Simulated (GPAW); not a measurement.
Crystal: TiNi.

```
Ni Ti
1.0
     2.98807    0.00000    0.00000
     0.00000    2.98807    0.00000
     0.00000    0.00000    2.98807
Ni Ti
1 1
Direct
  0.00000 0.00000 0.00000
  0.50000 0.50000 0.50000
```

The cell comes from a database or a generator and needn't be the stable form of this composition.

| Item | Value |
| --- | --- |
| Program | GPAW 26.7.0 |
| Task | relaxation of cell and atoms |
| Functional | PBEsol |
| Dispersion | D3(BJ) |
| Potentials or basis | PAW data sets generated in the run's folder for this functional |
| Cutoff | 600 eV |
| Basis | pw |
| k mesh | 9 × 9 × 9 |
| Occupations | fermi-dirac, width 0.05 eV |
| Spin | collinear spin, ferromagnetic start |
| Starting moments | [1.0, 1.0] μB |

At the start: pressure -9.0 GPa; volume 13.34 Å³/atom.

How do energy, volume and symmetry change on relaxing?

Over 4 steps the energy falls by 17.5 meV/atom and the volume is 12.67 Å³/atom (-5.0 %); space group Pm-3m (No. 221, to 0.05 Å); moment 0.00 μB per cell.

The path:
| step | energy change (eV) | largest force (eV/Å) | pressure (GPa) | volume (Å³) |
| --- | --- | --- | --- | --- |
| 1 | 0.0000 | 0.0000 | -8.96 | 26.68 |
| 2 | -0.0191 | 0.0000 | -6.41 | 26.26 |
| 3 | -0.0348 | 0.0000 | 0.45 | 25.28 |
| 4 | -0.0351 | 0.0000 | -0.02 | 25.34 |

Final structure:
```cif
data_structure
_symmetry_space_group_name_H-M 'P 1'
_symmetry_Int_Tables_number 1
_cell_length_a 2.9371
_cell_length_b 2.9371
_cell_length_c 2.9371
_cell_angle_alpha 90.000
_cell_angle_beta 90.000
_cell_angle_gamma 90.000
_cell_volume 25.34
loop_
_atom_site_label
_atom_site_type_symbol
_atom_site_fract_x
_atom_site_fract_y
_atom_site_fract_z
_atom_site_occupancy
Ni1 Ni 0.00000 0.00000 0.00000 1
Ti1 Ti 0.50000 0.50000 0.50000 1
```

Caveat: each step starts from the last one's moments, so a moment once lost doesn't come back; the stock nickel data set gives pressures a few GPa off other programs; the real-space grid changes only in steps as the cell moves; pairwise dispersion overbinds metals, which lowers pressure and volume.

Cost: the PBEsol+D3(BJ) cell relaxation behind this (2 atoms in its input) took 2.5 min (wall time) on one thread of Arm Neoverse V2. The host was shared with other jobs, which can slow a run.
